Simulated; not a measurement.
Crystal: BaFeO3.

```xyz
5
Lattice="4.0200 0.0000 0.0000 0.0000 4.0200 0.0000 0.0000 0.0000 4.0200" Properties=species:S:1:pos:R:3 pbc="T T T"
Ba    0.0000    0.0000    0.0000
Fe    2.0100    2.0100    2.0100
O     2.0100    0.0000    2.0100
O     0.0000    2.0100    2.0100
O     2.0100    2.0100    0.0000
```

* Program: an electronic-structure code
* Task: relaxation of cell and atoms
* Functional: PBEsol
* Potentials or basis: built-in PAW
* Cutoff: 420 eV (not typed: the program's choice for these potentials)
* k mesh: 7 × 7 × 7
* Occupations: fermi-dirac, width 0.05 eV
* Spin: collinear spin, ferromagnetic start
* Starting moments: [0.0, 3.0, 0.0, 0.0, 0.0] μB

At the start: volume 12.99 Å³/atom.

Problem. How do energy, volume and symmetry change on relaxing?

Solution. It ends after 7 steps and the volume is 11.82 Å³/atom (-9.0 %); space group Pm-3m (No. 221, to 0.05 Å); moment 3.76 μB per cell.

Step by step:
| step | energy change (eV) | largest force (eV/Å) | volume (Å³) |
| --- | --- | --- | --- |
| 1 | 0.0000 | 0.0000 | 64.96 |
| 2 | -0.2514 | 0.0000 | 59.97 |
| 3 | -0.2584 | 0.0000 | 59.19 |
| 4 | -0.2581 | 0.0000 | 59.28 |
| 5 | -0.2435 | 0.0000 | 59.28 |
| 6 | -0.2444 | 0.0000 | 59.11 |
| 7 | -0.2440 | 0.0000 | 59.11 |

Final structure:
```
CELL_PARAMETERS angstrom
3.89550 0.00000 0.00000
0.00000 3.89550 0.00000
0.00000 0.00000 3.89550
ATOMIC_POSITIONS crystal
Ba 0.00000 0.00000 0.00000
Fe 0.50000 0.50000 0.50000
O 0.50000 0.00000 0.50000
O 0.00000 0.50000 0.50000
O 0.50000 0.50000 0.00000
```

Caveat: the plane-wave basis is chosen anew once the cell has moved, so the energies of steps on either side of that aren't comparable; the pressure holds a Pulay correction of +0.7 GPa for the finite cutoff; a cell with one magnetic atom can't hold antiferromagnetic order, which such compounds often take; the PAW data sets come from PBE, with cores solved anew for the run's functional, which leaves a small shift of forces and pressure.

Timing: a run of the PBEsol cell relaxation behind this (5 atoms in its input) took 36 s on one thread of Intel Xeon at 2.3 GHz, with a peak memory of 0.45 GiB. Command: `dft run input.yaml --threads 1 --pin off --max-ram 3584MiB --backend cpu --events-out ev --progress --plain --runs-dir out`. The host was shared, so the time is rough. The program was a development build.
